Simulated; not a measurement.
Computed with an electronic-structure code (plane waves, PAW, 500 eV cutoff): r²SCAN, scalar-relativistic, no spin polarisation, Γ-centred 8×12×8 mesh, 0.05 eV Gaussian smearing. The datasets are the program's generated set soft_2.

The calculation on TiX, where X is one element, gave:

```json
{
  "Space group": "Pmma (No. 51)",
  "Conventional cell": "a = 4.691 Å, b = 2.875 Å, c = 4.935 Å, α = 90.00°, β = 90.00°, γ = 90.00°",
  "Volume": "16.63 Å³/atom",
  "Band gap": "zero (metallic)",
  "Density of states at the Fermi level": "1.6 states/(eV·atom)",
  "Bader charges": "X -1.35; Ti 1.35 e",
  "Formation energy from the elements (0 K, uncorrected)": "-0.40 eV/atom",
  "Bulk modulus (Birch–Murnaghan)": "153 GPa"
}
```

Sites: X on 2f, Ti on 2e.

Task: Which element is X?
A. Ir
B. Tl
C. Au
D. Pt

Result: C. X is Au, so the compound is TiAu.

The chain of runs began from a structure of the Materials Project database, expanded in volume; all values here are this work's own. Such entries can be computed or ordered models and not known phases.

Spin–orbit coupling, which matters for such heavy elements, is left out.

Wall time of the runs with 4 atoms in the input, where recorded: r2SCAN fixed-volume relaxation (5 runs), 47 s to 1.8 min each; r2SCAN single point, 59 s. They ran on 4 threads of Arm Neoverse V2. This isn't a like-for-like benchmark. The hosts were shared, and the program was a development build.
